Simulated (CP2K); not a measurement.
Runs of CP2K 2026.2 on AlAs. The structure is cubic, space group F-43m (No. 216). Conventional cell: a = 5.661 Å, b = 5.661 Å, c = 5.661 Å, α = 90.00°, β = 90.00°, γ = 90.00°. Around As (site symmetry -43m) lie 4 Al at 2.45 Å. Al (site symmetry -43m) is surrounded by 4 As at 2.45 Å. 

```csv
level,potentials or basis,smearing,EPS_DEFAULT,NGRIDS,points a segment of the path (NPOINTS),bands added on the path,CUTOFF of the grids,gap on the mesh (eV),pressure (GPa)
TB-mBJ,"POTENTIAL_UZH As GTH-PBE-q5, Al GTH-PBE-q3; TZVP-MOLOPT-PBE-GTH basis",fermi-dirac 0.05 eV,1.0E-10,4,8,6,675 Ry,1.87,-
LDA,"GTH_POTENTIALS As GTH-PADE-q5, Al GTH-PADE-q3; TZVP-MOLOPT-PBE-GTH basis",fermi-dirac 0.0259 eV,1.0E-9,5,6,4,450 Ry,(b),(a)
PBEsol,"POTENTIAL_UZH As GTH-PBE-q5, Al GTH-PBE-q3; TZVP-MOLOPT-PBE-GTH basis",fermi-dirac 0.01 eV,1.0E-9,4,8,2,450 Ry,1.29,2.4
r2SCAN,"POTENTIAL_UZH As GTH-SCAN-q5, Al GTH-SCAN-q3; TZVP-MOLOPT-SCAN-GTH basis",fermi-dirac 0.05 eV,1.0E-9,4,6,4,675 Ry,1.82,-0.3
```

Alike in all rows: task band structure; no spin polarisation; cell as given; k mesh 8 × 8 × 8.

Task: Estimate the missing entries.

Result: (a) -1.5; (b) 1.41.

Caveats: the basis of atomic orbitals isn't converged, which shifts pressures, moduli and gaps; the potentials were made for another functional, which shifts forces and pressure (some runs); this is a model potential without an energy functional, so only levels have meaning (some runs).

A k mesh can miss the band edges, and the runs leave out spin-orbit coupling on As.

Wall-clock times with 2 atoms in the input: LDA band structure, 17 s; PBEsol band structure, 19 s; r2SCAN band structure, 48 s; TB-mBJ band structure, 2.3 min. They ran on one thread of Intel Xeon 6975P-C (Granite Rapids). Launch command: `OMP_NUM_THREADS=1 cp2k.psmp -i alas_bands.inp -o alas_bands.out`. The times give a sense of scale, and aren't a controlled comparison. The hosts were shared, so the times are rough.
